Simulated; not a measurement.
Starting structure, C put at a hollow Se-Se-Se site (ZnSe, F-43m (No. 216), (1 1 1) face):

```
CELL_PARAMETERS angstrom
3.98327 0.00000 0.00000
-1.99164 3.44962 0.00000
0.00000 0.00000 26.31774
ATOMIC_POSITIONS crystal
Se 0.00000 0.00000 0.32298
Zn 0.33333 0.66667 0.35387
Se 0.33333 0.66667 0.44656
Zn 0.66667 0.33333 0.47098
Se 0.66667 0.33333 0.57378
Zn 0.00000 0.00000 0.58619
C 0.33333 0.66667 0.54971
```

These are results of DFT PBEsol, scalar-relativistic, plane waves, PAW, not measurements. Cutoff 420 eV; k points 9×9×1 on the computed 7-atom cell (Γ-centred); Gaussian smearing, width 0.05 eV; collinear spin from starting moments 0 0 0 0 0 0 2 μB. The cell repeats along c with a dipole correction in the vacuum.

Atoms 1, 2, 3 (counted from 1) are held. The cell is fixed. Force threshold 0.03 eV/Å.

| step | E − E_final (eV) | largest force (eV/Å) |
| --- | --- | --- |
| 1 | 0.066 | 0.515 |
| 2 | 0.012 | 0.212 |
| 3 | 0.001 | 0.068 |
| 4 | 0.000 | 0.027 |

**Question.** What is the final structure?

**Answer.**
```
CELL_PARAMETERS angstrom
3.98327 0.00000 0.00000
-1.99164 3.44962 0.00000
0.00000 0.00000 26.31774
ATOMIC_POSITIONS crystal
Se 0.00000 0.00000 0.32298
Zn 0.33333 0.66667 0.35387
Se 0.33333 0.66667 0.44656
Zn 0.66667 0.33333 0.47360
Se 0.66667 0.33333 0.57619
Zn 0.00000 0.00000 0.58921
C 0.33333 0.66667 0.55998
```

The end is the local minimum or symmetric point that this start leads to. The slab is only 7.3 Å thick, so the energy isn't converged with thickness.

Cost: 1 run of about 8.3 core-minutes, on Arm Neoverse V1 (shared hosts).